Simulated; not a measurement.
## TiSi: the effect of functional

TiSi:

```
CELL_PARAMETERS angstrom
1.80399 -2.10341 0.00000
1.80399 2.10341 0.00000
0.00000 0.00000 3.77840
ATOMIC_POSITIONS crystal
Ti 0.50000 0.50000 0.00000
Si 0.00000 0.00000 0.50000
```

The cell comes from a database or a generator and needn't be the stable form of this composition.

The cell isn't the ideal one: volume scaled by 0.98.

Alike in all runs:

```yaml
Program: an electronic-structure code
Task: single point
Potentials_or_basis: all-electron LAPW, scalar-relativistic
Basis_error_allowed: 0.001 eV/atom
k_mesh: 10 × 10 × 7
Occupations: fermi-dirac, width 0.05 eV
Spin: no spin polarisation
```

Question: One run gave: pressure 1.0 GPa. Which functional did it use?
A. PBEsol
B. r2SCAN
C. LDA

Answer: B.

```csv
functional,cutoff,pressure (GPa)
LDA,242 eV (chosen from the basis error),-5.3
PBEsol,243 eV (chosen from the basis error),-1.6
r2SCAN,243 eV (chosen from the basis error),1.0
```

Runs at the PBE level aren't shown here.

Wall time of the runs with 2 atoms in the input: PBEsol single point, 11 s; LDA single point, 11 s; r2SCAN single point, 14 s. They ran on one thread of Intel Xeon Platinum 8488C (Sapphire Rapids). Each time covers all that its run computed. The hosts were shared with other jobs. The program was a development build.
